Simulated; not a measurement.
HfPd:

```
Hf Pd
1.0
     3.30558    0.00000    0.00000
     0.00000    3.30558    0.00000
     0.00000    0.00000    3.30558
Hf Pd
1 1
Direct
  0.00000 0.00000 0.00000
  0.50000 0.50000 0.50000
```

The cell comes from a database or a generator and needn't be the stable form of this composition.

```yaml
Program: an electronic-structure code
Task: relaxation of cell and atoms
Functional: PBE
Potentials_or_basis: built-in PAW
Cutoff: "420 eV (not typed: the program's choice for these potentials)"
k_mesh: 8 × 8 × 8
Occupations: fermi-dirac, width 0.05 eV
Spin: no spin polarisation
```

At the start: volume 18.06 Å³/atom.

Q: How do energy, volume and symmetry change on relaxing?

A: It ends after 4 steps and the volume is 18.50 Å³/atom (+2.5 %); space group Pm-3m (No. 221, to 0.05 Å).

Step by step:
| step | energy change (eV) | largest force (eV/Å) | volume (Å³) |
| --- | --- | --- | --- |
| 1 | 0.0000 | 0.0000 | 36.12 |
| 2 | -0.0101 | 0.0000 | 37.10 |
| 3 | -0.0102 | 0.0000 | 37.01 |
| 4 | -0.0105 | 0.0000 | 37.01 |

Final structure:
```
Hf Pd
1.0
     3.33251    0.00000    0.00000
     0.00000    3.33251    0.00000
     0.00000    0.00000    3.33251
Hf Pd
1 1
Direct
  0.00000 0.00000 0.00000
  0.50000 0.50000 0.50000
```

Caveat: the plane-wave basis is chosen anew once the cell has moved, so the energies of steps on either side of that aren't comparable.

Timing: the PBE cell relaxation behind this (2 atoms in its input) took 3.8 s of wall time on 2 threads of Intel Xeon Platinum 8488C (Sapphire Rapids), with a peak memory of 0.48 GiB. Launch command: `dft run input.yaml --threads 2 --pin off --max-ram 5632MiB --backend cpu --events-out ev --progress --plain --runs-dir out`. The host was shared, so the time is rough. The program was a development build.
